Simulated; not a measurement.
The system is CrSBr.

```xyz
6
Lattice="3.5405 0.0000 0.0000 0.0000 4.7555 0.0000 0.0000 0.0000 8.3940" Properties=species:S:1:pos:R:3 pbc="T T T"
Br    1.7702    2.3777    2.8040
Br    0.0000    0.0000    5.5901
Cr    0.0000    2.3777    1.0178
Cr    1.7702    0.0000    7.3762
S     0.0000    0.0000    0.5918
S     1.7702    2.3777    7.8023
```

The cell is a database's computed one.

Base run:

```yaml
Program: an electronic-structure code
Functional: rPW86-PBE
Potentials_or_basis: built-in PAW
Cutoff: "420 eV (not typed: the program's choice for these potentials)"
k_mesh: 8 × 6 × 3
Occupations: fermi-dirac, width 0.05 eV
Spin: collinear spin, ferromagnetic start
Starting_moments: "[0.0, 0.0, 3.0, 3.0, 0.0, 0.0] μB"
```

Its results: band gap on the k mesh 0.52 eV, direct; pressure 3.0 GPa; net moment 6.00 μB per cell; site moments Br +0.02; Cr +2.68; S -0.07 μB; largest force 0.365 eV/Å.

**Question.** The run is repeated on the same cell with these changes: functional from rPW86-PBE to PBEsol. What comes out?

**Answer.** Band gap on the k mesh 0.30 eV, direct; pressure -2.9 GPa; net moment 6.00 μB per cell; site moments Br +0.01; Cr +2.71; S -0.10 μB; largest force 0.342 eV/Å.

Caveats: only a ferromagnetic start was run, and an antiferromagnetic order may lie lower in energy; the PAW data sets come from PBE, with cores solved anew for the run's functional, which leaves a small shift of forces and pressure.

A k mesh can miss the band edges.

Wall time of the runs with 6 atoms in the input: rPW86-PBE band structure, 56 s; PBEsol band structure, 73 s. They ran on 2 threads of Arm Neoverse V1. Launch command: `dft run input.yaml --threads 2 --pin off --max-ram 5120MiB --backend cpu --events-out ev --progress --plain --runs-dir out`. Each time covers all that its run computed. The hosts were shared, so the times are rough. The program was a development build.
